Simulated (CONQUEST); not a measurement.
# ZnS under changes of volume

One of the cells (19.727 Å³/atom); the others are scaled copies at fixed shape and fractional positions:

```
Zn S
1.0
     3.82121    0.00000    0.00000
     0.00000    3.82121    0.00000
     0.00000    0.00000    5.40400
Zn S
2 2
Cartesian
  0.0000 1.9106 1.3510
  1.9106 0.0000 4.0530
  0.0000 0.0000 0.0000
  1.9106 1.9106 2.7020
```

```yaml
Program: CONQUEST 1.3
Functional: PBEsol
Potentials_or_basis: PseudoDojo NC PBEsol, DZP, grid of 36 × 36 × 60 points
k_mesh: 7 × 7 × 5
Occupations: fermi-dirac, width 0.05 eV
Spin: no spin polarisation
```

```tsv
volume (Å³/atom)	energy over the lowest point (meV/atom)	pressure (GPa)	gap on the mesh (eV)
18.543	21.90	5.5	2.56
18.938	?	?	?
19.332	3.28	2.1	2.33
19.727	0.00	0.6	2.22
20.121	0.69	-1.1	2.11
20.516	4.89	-2.3	2.01
20.910	11.99	-3.4	1.92
```

Q: What does the run at 18.938 Å³/atom give?

A: Energy over the lowest point 10.46 meV/atom; pressure 3.8 GPa; gap on the mesh 2.44 eV.

Worked out: A Birch-Murnaghan fit of order 3 (a polynomial in V^(-2/3)) to the other rows has its minimum at 19.85 Å³/atom with B0 = V·E''(V) = 74 GPa and B' = 3.1. It gives 10.35 meV/atom at 18.938 Å³/atom, against the run's 10.46, and -dE/dV = 3.8 GPa, against 3.8. A straight line through the other rows of the gap, of slope -5.36 eV per unit of ln V, gives 2.44 eV, against the run's 2.44.

Energies are extrapolated to zero smearing.

Caveats: an odd mesh through Γ misses points on the zone boundary, where band edges often lie; the basis of atomic orbitals isn't converged, which shifts pressures, moduli and gaps; the run breaks the cell's symmetry a little (some runs).

Run times: 7 timed runs behind this (PBEsol equation of state) took 23 to 25 s of wall time each (median 25 s), on one thread of Intel Xeon 6975P-C (Granite Rapids). Launch command: `Conquest`. The hosts were shared with other jobs, which can slow a run.
